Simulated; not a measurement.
# CaC2: the band gap up the ladder of functionals

An exercise on one series of results from a longer session: the logs are not shown, and one member is left open.

Program: an electronic-structure code. PAW datasets, plane waves. Calculated at 0 K for a non-magnetic cell.

**Starting point**

The cell was relaxed beforehand with r2SCAN.

Space group I4/mmm (No. 139), tetragonal; a = 3.867 Å, c = 6.393 Å in the conventional setting, 15.93 Å³ an atom. Around Ca lie 10 C at 2.57–2.80 Å; around C lie 1 C at 1.25 Å.

Structure file:

```cif
data_structure
_symmetry_space_group_name_H-M 'I4/mmm'
_symmetry_Int_Tables_number 139
_cell_length_a 3.8665
_cell_length_b 3.8665
_cell_length_c 6.3929
_cell_angle_alpha 90.000
_cell_angle_beta 90.000
_cell_angle_gamma 90.000
_cell_volume 95.57
loop_
_atom_site_label
_atom_site_type_symbol
_atom_site_symmetry_multiplicity
_atom_site_Wyckoff_symbol
_atom_site_fract_x
_atom_site_fract_y
_atom_site_fract_z
_atom_site_occupancy
Ca1 Ca 2 a 0.00000 0.00000 0.00000 1
C1 C 4 e 0.50000 0.50000 0.09791 1
```

The first run:

Input file input.yaml:

```yaml
crystal:
  lattice:
    - [-1.933254412, 1.933254412, 3.1964262344]
    - [1.933254412, -1.933254412, 3.1964262344]
    - [1.933254412, 1.933254412, -3.1964262344]
  atoms:
    - { symbol: Ca, position: [0.0, 0.0, 0.0] }
    - { symbol: C, position: [0.5979117806, 0.5979117806, 0.0] }
    - { symbol: C, position: [0.4020882194, 0.4020882194, 0.0] }
kpoints:
  mp_grid: { grid: [10, 10, 10] }
  band_path:
    path:
      - [[0.0, 0.0, 0.0], [3.985975932729e-18, 2.37695996829e-17, 0.5], [0.25, 0.25, 0.25], [3.7861554663e-18, 0.5, -3.7861554663e-18], [0.0, 0.0, 0.0], [0.5, 0.5, -0.5], [0.3414510414796, 0.6585489585204, -0.3414510414796]]
      - [[-0.3414510414796, 0.3414510414796, 0.3414510414796], [0.0, 0.0, 0.0]]
      - [[3.985975932729e-18, 2.37695996829e-17, 0.5], [-0.1829020829592, 0.1829020829592, 0.5]]
      - [[0.5, 0.5, -0.1829020829592], [0.5, 0.5, -0.5]]
    npoints: 10
hamiltonian:
  xc: pbe
scf:
  occupations: { method: fermi_dirac, width: 0.02 }
  n_extra_bands: 4
output:
  forces: true
  stress: true
  eigenvalues: true
```

Command:

```sh
> dft run input.yaml --threads 2 --pin off --max-ram 2211MiB --backend cpu --events-out ev --progress --plain --runs-dir out
```

Steps of the session up to this table: PBE band path; r2SCAN at the same geometry; HSE06 at the same geometry; PBE0 at the same geometry; LDA at the same geometry; G0W0 on PBE; Quasiparticle levels, G0W0@PBE; Single point with DDH-PBE0; LC-ωPBE at the same geometry; Single point with Hartree-Fock.

One of the session's tables, all rows but one given; the rest of the session is left out.

```
                     level  gap (eV)
                       PBE         ?
                    r2SCAN      1.66
                     HSE06      2.61
                      PBE0      3.35
                       LDA      1.18
G0W0@PBE (142 empty bands)      3.05
G0W0@PBE (354 empty bands)      3.19
                  DDH-PBE0      3.37
                   LC-ωPBE      7.90
              Hartree-Fock      9.52
```

**Question.** Estimate the row for PBE.

**Answer.** gap (eV): 1.34. In the column «gap (eV)» it lies between LDA (1.18) and r2SCAN (1.66).

Meshes: PBE 10×10×10, r2SCAN 10×10×10, HSE06 6×6×6, PBE0 6×6×6, LDA 10×10×10, DDH-PBE0 6×6×6, LC-ωPBE 6×6×6, Hartree-Fock 6×6×6.

The gap runs from 1.18 eV (LDA) to 9.52 eV (Hartree-Fock). PBE reaches 42 % of the G0W0@PBE value, and r2SCAN 52 %. PBE0 lies 0.74 eV above HSE06, which differs from it by screening the long-range exchange. Hartree-Fock lies above G0W0@PBE by 6.3 eV. G0W0 here is at a finite number of bands, screening cutoff and k mesh, not at the basis limit.

Limits of these values: Warnings in the runs' records: stress scf threshold loose, stress exchange threshold loose.

Cost: 10 timed runs behind this (inputs of 3 atoms) needed 1.7 s to 13 min of wall time each (median 45 s), on 2 threads of Arm Neoverse V2. Of these: LDA single point, 1.7 s; PBE band structure, 2.1 s; r2SCAN single point, 4.2 s; LC-wPBE single point, 22 s; PBE0 single point, 44 s; HSE06 single point, 45 s. This isn't a like-for-like benchmark. The hosts were shared, so the times are rough. The program was a development build.
